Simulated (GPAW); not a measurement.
Runs of GPAW 26.7.0 on TiO2. Symmetry: P4_2/mnm, No. 136, tetragonal system. The conventional cell has a = 4.600 Å, b = 4.600 Å, c = 2.959 Å, α = 90.00°, β = 90.00°, γ = 90.00°. Ti (site symmetry mmm) has 6 O at 1.95 to 1.98 Å as nearest neighbours. O (site symmetry m2m) has 3 Ti at 1.95 to 1.98 Å as nearest neighbours. The cell is a database's computed one.

```tsv
task	level	potentials or basis	cell	k mesh	optimizer	fmax	max steps	band path	band points	gap on the mesh (eV)	pressure (GPa)	relaxed volume (Å³/atom)	largest force (eV/Å)
relaxation of cell and atoms	r2SCAN	GPAW PAW data sets (gpaw-data 1.2.1), pw	relaxed	4 × 4 × 6	LBFGS	0.01 eV/Å	40	-	-	(b)	0.1	10.46	0.01
single point	PBE	GPAW PAW data sets (gpaw-data 1.2.1), pw	as given	6 × 6 × 9	-	-	-	-	-	1.87	5.3	-	0.03
relaxation of cell and atoms	PBE+D3	GPAW PAW data sets (gpaw-data 1.2.1), pw	relaxed	4 × 4 × 6	BFGS	0.05 eV/Å	60	-	-	(a)	-0.1	10.58	0.01
band structure	LDA	JTH PAW 2.0, LDA, pw	as given	4 × 4 × 6	-	-	-	GXMGZRAZ,XR,MA	60	(c)	-9.1	-	0.12
```

Alike in all rows: no spin polarisation; cutoff (eV) 800; smearing fermi-dirac 0.05 eV.

Fill in the values left out.

(a) 1.85; (b) 2.22; (c) 1.77.

Caveats: the real-space grid changes only in steps as the cell moves (some runs); the PAW data sets were made with another functional, which shifts forces and pressure a little (some runs); an odd mesh through Γ misses points on the zone boundary, where band edges often lie (some runs); the program truncates these outside data sets (some runs).

Wall times with 6 atoms in the input: LDA band structure, 2.2 min; PBE single point, 3 min; PBE+D3 cell relaxation, 5 min; r2SCAN cell relaxation, 9.4 min. They ran on one thread of Arm Neoverse V1 or Arm Neoverse V2. This isn't a like-for-like benchmark. The hosts were shared, so the times are rough.
